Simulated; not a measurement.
What does this script print? It uses an electronic-structure code, Python API.

The script, `drho_luc2.py`:
```python
"""Density of LuC2 less that of its sublattices."""

import warnings

import dft as az
import numpy as np

VECTORS = np.array([
    [-1.782956, 1.782956, 3.02895],
    [1.782956, -1.782956, 3.02895],
    [1.782956, 1.782956, -3.02895],
])
SITES = [
    ("Lu", (0.0, 0.0, 0.0)),
    ("C", (0.607937, 0.607937, 0.0)),
    ("C", (0.392063, 0.392063, 0.0)),
]


def on_lattice(cell):
    crystal = az.Crystal(lattice=az.Lattice.of(cell))
    for symbol, position in SITES:
        crystal = crystal.atom(symbol, position)
    return crystal


def main() -> None:
    warnings.simplefilter("ignore", az.DeckWarning)

    # same cell, cutoff and mesh for the crystal and its parts
    def solve(crystal):
        return (
            crystal.calculation()
            .functional("PBEsol")
            .occupations("fermi_dirac", width=0.05)
            .eigensolver("davidson")
            .scf(tolerance=1e-08, lower_state_search="light")
            .basis(460, grid_basis="typed")
            .kpoints(11, 11, 11)
            .density()
            .run(threads=1)
        )


    whole = solve(on_lattice(VECTORS))
    difference = whole.density().channels[0].density_e_per_ang3.copy()
    binding = whole.report["free_energy_ev"]
    for element in ["Lu", "C"]:
        part = az.Crystal(lattice=az.Lattice.of(VECTORS))
        for symbol, position in SITES:
            if symbol == element:
                part = part.atom(symbol, position)
        alone = solve(part)
        difference -= alone.density().channels[0].density_e_per_ang3
        binding -= alone.report["free_energy_ev"]
        print(f"{element} sublattice: {alone.report['n_electrons']:g} electrons, {alone.report['n_iterations']} iterations")

    voxel = abs(np.linalg.det(VECTORS)) / difference.size
    print(f"energy of the crystal less its unpolarised sublattices: {binding / len(SITES):.4f} eV/atom")
    print(f"net charge of the difference {difference.sum() * voxel:.5f} e, charge rearranged {0.5 * np.abs(difference).sum() * voxel:.3f} e")
    print(f"extremes {difference.min():.4f} and {difference.max():.4f} e/A^3")
    for (symbol, position) in SITES:
        index = tuple(int(round(p * n)) % n for p, n in zip(position, difference.shape))
        print(f"  change of the pseudo-density at the grid point nearest {symbol}: {difference[index]:+.4f} e/A^3")
    profile = difference.mean(axis=(0, 1))
    print("planar mean along the third vector:", np.round(profile[:: max(len(profile) // 12, 1)], 4))


if __name__ == "__main__":
    main()
```

```console
$ python drho_luc2.py
Lu sublattice: 25 electrons, 7 iterations
C sublattice: 8 electrons, 8 iterations
energy of the crystal less its unpolarised sublattices: -3.3007 eV/atom
net charge of the difference -0.00000 e, charge rearranged 0.451 e
extremes -0.1320 and 0.3551 e/A^3
  change of the pseudo-density at the grid point nearest Lu: -0.1320 e/A^3
  change of the pseudo-density at the grid point nearest C: +0.0958 e/A^3
  change of the pseudo-density at the grid point nearest C: +0.0958 e/A^3
planar mean along the third vector: [ 0.0315  0.0237  0.0105  0.0016 -0.0052 -0.0115 -0.0162 -0.0187 -0.0187
 -0.0162 -0.0115 -0.0052  0.0016  0.0105  0.0237]
```

What to keep in mind:
- The settings weren't tested for convergence.
- Grid values close to the nuclei reflect the PAW or pseudopotential construction, not the all-electron fields.
- The structure comes from a database of computed cells and needn't be a stable or known phase.
- Charge moved counts every rearrangement, bonding and polarisation too, and is no transfer between atoms; the bare sublattices are artificial references. Values near the nuclei depend on the potentials.
- It ran for 12 s on 1 thread of Arm Neoverse V2, on a shared host, peak memory 0.41 GiB.
